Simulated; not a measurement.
The system is LiPb.

```
Pb Li
1.0
     2.49350    1.43962    2.06267
    -2.49350    1.43962    2.06267
     0.00000   -2.87925    2.06267
Pb Li
1 1
Cartesian
  0.0000 0.0000 0.0000
  0.0000 0.0000 3.0940
```

| Quantity | Value |
| --- | --- |
| Program | unnamed code |
| Task | relaxation of cell and atoms |
| Functional | BLYP |
| Potentials or basis | built-in PAW |
| Cutoff | 420 eV (not typed: the program's choice for these potentials) |
| k mesh | 8 × 8 × 8 |
| Occupations | fermi-dirac, width 0.05 eV |
| Spin | no spin polarisation |

At the start: volume 22.21 Å³/atom.

**Question.** How do energy, volume and symmetry change on relaxing?

**Answer.** It ends after 7 steps and the volume is 24.23 Å³/atom (+9.1 %); space group Pm-3m (No. 221, to 0.05 Å).

The path:
| step | energy change (eV) | largest force (eV/Å) | volume (Å³) |
| --- | --- | --- | --- |
| 1 | 0.0000 | 0.0000 | 44.43 |
| 2 | -0.0324 | 0.0000 | 49.28 |
| 3 | -0.0336 | 0.0000 | 48.59 |
| 4 | -0.0337 | 0.0000 | 48.47 |
| 5 | -0.0337 | 0.0000 | 48.44 |
| 6 | -0.0337 | 0.0000 | 48.45 |
| 7 | -0.0342 | 0.0000 | 48.45 |

Final structure:
```xyz
2
Lattice="2.5773 1.4880 2.1057 -2.5773 1.4880 2.1057 0.0000 -2.9760 2.1057" Properties=species:S:1:pos:R:3 pbc="T T T"
Pb    0.0000    0.0000    0.0000
Li    0.0000    0.0000    3.1586
```

Caveat: the plane-wave basis is chosen anew once the cell has moved, so the energies of steps on either side of that aren't comparable; the PAW data sets come from PBE, with cores solved anew for the run's functional, which leaves a small shift of forces and pressure.

The BLYP cell relaxation behind this (2 atoms in its input) took 9.7 s of wall time on 2 threads of Arm Neoverse V1, with a peak memory of 0.41 GiB. The command was `dft run input.yaml --threads 2 --pin off --max-ram 5632MiB --backend cpu --events-out ev --progress --plain --runs-dir out`. The host was shared, and the program was a development build.
